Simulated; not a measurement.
## Pt: the effect of functional

Pt:

```
CELL_PARAMETERS angstrom
-1.59471 1.59471 1.59471
1.59471 -1.59471 1.59471
1.59471 1.59471 -1.59471
ATOMIC_POSITIONS crystal
Pt 0.00000 0.00000 0.00000
```

This isn't the form of Pt at room conditions, which is fcc.

The cell isn't the ideal one: volume scaled by 1.02.

Alike in all runs:

* Program: an electronic-structure code
* Task: single point
* Potentials or basis: all-electron LAPW, scalar-relativistic
* Cutoff: 273 eV (chosen from the basis error)
* Basis error allowed: 0.001 eV/atom
* k mesh: 12 × 12 × 12
* Occupations: fermi-dirac, width 0.05 eV
* Spin: no spin polarisation

Q: One run gave: pressure -11.0 GPa. Which functional did it use?
A. r2SCAN
B. LDA
C. PBEsol

A: A.

```csv
functional,pressure (GPa)
LDA,-20.0
PBEsol,-15.3
r2SCAN,-11.0
```

Run times: 3 timed runs behind this took 10 to 17 s of wall time each, on one thread of Arm Neoverse N1 or Arm Neoverse V2. The hosts were shared, so the times are rough. The program was a development build.
